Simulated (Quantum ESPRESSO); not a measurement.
Crystal: TlCl.

```xyz
2
Lattice="3.8340 0.0000 0.0000 0.0000 3.8340 0.0000 0.0000 0.0000 3.8340" Properties=species:S:1:pos:R:3 pbc="T T T"
Tl    0.0000    0.0000    0.0000
Cl    1.9170    1.9170    1.9170
```

Base run:

```yaml
Program: Quantum ESPRESSO 7.5
Functional: WC
Potentials_or_basis: PseudoDojo 0.4.1 SR PBE standard
Cutoff: 844 eV
Density_cutoff: 3374 eV
k_mesh: 6 × 6 × 6, shifted
Occupations: fermi-dirac, width 0.05 eV
Spin: no spin polarisation
```

Its results: pressure -1.5 GPa; electronic dielectric tensor (diagonal) 5.49.

Task: The run is repeated on the same cell with these changes: functional from WC to AM05. What comes out?

Result: Pressure -0.3 GPa; electronic dielectric tensor (diagonal) 5.36.

Caveats: the potentials were made for another functional, which shifts forces and pressure.

Time and hardware: of two timed runs behind this (inputs of 2 atoms), the shorter took 2.3 min of wall time and the longer 2.4 min, on one thread of Intel Xeon at 2.5 GHz (Skylake/Cascade Lake). The hosts were shared, so the times are rough.
